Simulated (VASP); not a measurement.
## BaCd: equation of state with PBE

BaCd:

```
Ba Cd
1.0
     4.25197    0.00000    0.00000
     0.00000    4.25197    0.00000
     0.00000    0.00000    4.25197
Ba Cd
1 1
Direct
  0.00000 0.00000 0.00000
  0.50000 0.50000 0.50000
```

The cell comes from a database or a generator and needn't be the stable form of this composition.

```yaml
Program: VASP 6.6.1
Task: equation of state
Functional: PBE
Potentials_or_basis: VASP PAW PBE potentials, release 64 (Ba_sv, Cd)
Cutoff: 520 eV
k_mesh: 6 × 6 × 6
Occupations: fermi-dirac, width 0.05 eV
Spin: no spin polarisation
```

```
Equilibrium volume                      : 39.17 Å³/atom
Bulk modulus                            : 21 GPa
Pressure derivative of the bulk modulus : 4.4
```

Energy against volume, from the lowest point:
| volume (Å³/atom) | energy (meV/atom) |
| --- | --- |
| 36.130 | 17.65 |
| 36.899 | 9.49 |
| 37.668 | 4.01 |
| 38.436 | 0.92 |
| 39.205 | 0.00 |
| 39.974 | 1.01 |
| 40.742 | 3.76 |

All runs of the series together: 2.2 min on 1 thread of Intel(R) Xeon(R) Platinum 8488C (Sapphire Rapids) (shared host).

Spin-orbit coupling is left out, which matters for the levels of Ba.
